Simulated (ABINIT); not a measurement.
A calculation with ABINIT 10.8.3 (patched build) of B5W2 (ASE script, structure from a P1 CIF):

Contents of run.py:

```python
import json, os
import numpy as np
from ase.units import GPa
from ase.calculators.abinit import Abinit, AbinitProfile
from ase.io import read

atoms = read('B5W2.cif')

profile = AbinitProfile(command='abinit', pp_paths=[os.path.abspath('pseudos')])
params = dict(
    pps='pawxml', xc='PBE',
    ecut=435.3822,
    pawecutdg=870.7644,
    kptopt=1,
    ngkpt=[10, 10, 10],
    nshiftk=1,
    shiftk=[0.0, 0.0, 0.0],
    ixc=11,
    nband=26,
    occopt=3,
    tsmear=0.05,
    nstep=100,
    tolvrs=1e-09,
    prtwf=0,
    prtden=0,
)

atoms.calc = Abinit(profile=profile, directory='run', **params)
energy = atoms.get_potential_energy()
forces = atoms.get_forces()
stress = atoms.get_stress()
print(f'energy {energy:.6f} eV')
print('forces (eV/A)')
print(np.round(forces, 5))
print('stress (GPa, Voigt, tension positive)', np.round(stress / GPa, 4))
json.dump(dict(energy=energy, forces=forces.tolist(), stress=stress.tolist(), cell=atoms.cell.tolist(), frac=atoms.get_scaled_positions(wrap=False).tolist()), open('results.json', 'w'))
```

B5W2.cif

```cif
data_B5W2
_cell_length_a 7.18998735
_cell_length_b 7.18998735
_cell_length_c 7.18998735
_cell_angle_alpha 24.17302754
_cell_angle_beta 24.17302754
_cell_angle_gamma 24.17302753
_space_group_name_H-M_alt 'P1'
_space_group_name_Hall 'P 1'
_space_group_IT_number 1
loop_
_space_group_symop_operation_xyz
'x,y,z'
loop_
_atom_site_label
_atom_site_type_symbol
_atom_site_symmetry_multiplicity
_atom_site_Wyckoff_symbol
_atom_site_fract_x
_atom_site_fract_y
_atom_site_fract_z
_atom_site_occupancy
W1 W 1 a 0.9250000000 0.9250000000 0.9250000000 1
W2 W 1 a 0.0750000000 0.0750000000 0.0750000000 1
B1 B 1 a 0.5000000000 0.5000000000 0.5000000000 1
B2 B 1 a 0.6670000000 0.6670000000 0.6670000000 1
B3 B 1 a 0.3330000000 0.3330000000 0.3330000000 1
B4 B 1 a 0.8140000000 0.8140000000 0.8140000000 1
B5 B 1 a 0.1860000000 0.1860000000 0.1860000000 1
```

Potentials or basis: JTH PAW PBE v2.0.

Launch:

```console
$ python run.py
```

**Question.** Write the same calculation in another form: native input, structure from a POSCAR.

**Answer.** As run:

The input run.abi:

```
# Pseudopotentials
pp_dirpath "./"
pseudos "W.GGA_PBE-JTH.xml, B.GGA_PBE-JTH.xml"

# Structure
structure "poscar:POSCAR"
natom 7

# Plane-wave basis
ecut 16.0
pawecutdg 32.0

# k points
kptopt 1
ngkpt 10 10 10
nshiftk 1
shiftk 0.0 0.0 0.0

# Exchange and correlation
ixc 11

# Bands and occupations
nband 26
occopt 3
tsmear 0.00183747

# SCF cycle
nstep 100
tolvrs 1.0e-9

# Output
iomode 3
prtwf 0
prtden 0
prteig 0
prtebands 0
```

The input POSCAR:

```
B5W2
1.0
    1.5055000000      0.8692008303      6.9766666667
   -1.5055000000      0.8692008303      6.9766666667
    0.0000000000     -1.7384016605      6.9766666667
W B
2 5
Direct
    0.9250000000      0.9250000000      0.9250000000  W
    0.0750000000      0.0750000000      0.0750000000  W
    0.5000000000      0.5000000000      0.5000000000  B
    0.6670000000      0.6670000000      0.6670000000  B
    0.3330000000      0.3330000000      0.3330000000  B
    0.8140000000      0.8140000000      0.8140000000  B
    0.1860000000      0.1860000000      0.1860000000  B
```

Potentials or basis: JTH PAW PBE v2.0.

The run is started by

```sh
$ abinit run.abi > log 2>&1
```

Both were run:

|  | ASE script, structure from a P1 CIF | native input, structure from a POSCAR |
| --- | --- | --- |
| Pressure | 28.0 GPa | 28.0 GPa |
| Largest force | 0.513 eV/Å | 0.513 eV/Å |
| Band gap on the k mesh | none (metal or under the smearing width) | none (metal or under the smearing width) |

Keys that steer only the numerical path or the files written may differ.

Caveat: so large a pressure means that the cell lies far from this level's equilibrium, or that cutoff or potentials fall short; the atomic spheres overlap.

Of two timed runs behind this (PBE single point; inputs of 7 atoms), the shorter took 7.7 min of wall time and the longer 7.8 min, on one thread of Arm Neoverse V1. The hosts were shared with other jobs.
